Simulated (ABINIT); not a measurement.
The system is Ag2S.

```
CELL_PARAMETERS angstrom
0.00000 3.12399 3.12399
3.12399 0.00000 3.12399
3.12399 3.12399 0.00000
ATOMIC_POSITIONS crystal
Ag 0.25000 0.25000 0.25000
Ag 0.75000 0.75000 0.75000
S 0.00000 0.00000 0.00000
```

The cell is a database's computed one.

Base run:

```yaml
Program: ABINIT 10.8.3 (patched build)
Functional: PBE
Potentials_or_basis: JTH PAW PBE v2.0
Cutoff: 544 eV
k_mesh: 7 × 7 × 7
Occupations: fermi-dirac, width 0.05 eV
Spin: no spin polarisation
```

Its results: band gap on the k mesh none (metal or under the smearing width); pressure -0.3 GPa.

Task: After a change of settings the same cell gave: band gap on the k mesh none (metal or under the smearing width); pressure -4.5 GPa. Which change was it?
A. functional from PBE to PW91
B. k mesh from 7 × 7 × 7 to 6 × 6 × 6
C. functional from PBE to LDA-PZ; potentials or basis from JTH PAW PBE v2.0 to JTH PAW LDA v2.0
D. functional from PBE to AM05

Result: D.

AM05 binds more tightly than PBE, so the same cell stands under less pressure.

Caveats: the PAW data sets were made with another functional, which shifts forces and pressure a little (some runs).

Timing: 10 timed runs behind this (inputs of 3 atoms) needed 12 s to 2.1 min of wall time each (median 96 s), on one thread of Arm Neoverse V1 or Arm Neoverse V2. For example: PBE single point, 19 s; PBE band structure, 1.7 min. Launch command: `abinit run.abi > log 2>&1`. This isn't a like-for-like benchmark. The hosts were shared with other jobs, which can slow a run.
